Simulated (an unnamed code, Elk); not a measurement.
SrO at several volumes, all electrons

```xyz
2
Lattice="0.0000 2.5698 2.5698 2.5698 0.0000 2.5698 2.5698 2.5698 0.0000" Properties=species:S:1:pos:R:3 pbc="T T T"
Sr    0.0000    0.0000    0.0000
O     2.5698    2.5698    2.5698
```

Atoms are numbered in the order listed.

The cell is COD entry 1100027, as deposited and not checked against the literature; nothing was relaxed. It is an old determination, and later ones may differ.

All numbers below come from Elk 11.2.3 with local patches, DFT, PBE, all-electron APW+lo, Dirac cores, scalar-relativistic bands.

The runs use a Γ-centred 9×9×9 k mesh, Fermi–Dirac smearing of 0.0136 eV, R·Kmax = 8 on the mean sphere radius, lmax = 10, no spin polarisation; local orbitals for empty d or f shells were added to the species files; the unnamed code's LAPW agrees with Elk's plain run of this crystal within 0.15 eV in the gap (where the two part, Elk's levels and gaps are left out).

Sphere radii are held at Sr 2.60, O 1.80 bohr in all runs.

```tsv
run	gap on the k mesh (eV)	sphere charge Sr1 (e)	sphere charge O2 (e)
V/V(cell) = 0.94	3.36	36.148	7.691
V/V(cell) = 0.96	3.37	36.127	7.679
V/V(cell) = 0.98	3.38	36.108	7.668
V/V(cell) = 0.99	3.38	36.099	7.662
V/V(cell) = 1	3.39	36.090	7.657
V/V(cell) = 1.01	3.39	36.081	7.652
V/V(cell) = 1.02	3.40	36.073	7.646
V/V(cell) = 1.04	3.40	36.058	7.636
V/V(cell) = 1.06	3.40	36.043	7.627
```

Wall times with 2 atoms in the input: unnamed code, 9.4 s, on one thread of Arm Neoverse N1 or Arm Neoverse V1 (where recorded). The times give a sense of scale. Some hosts were shared, and the unnamed code was a development build.
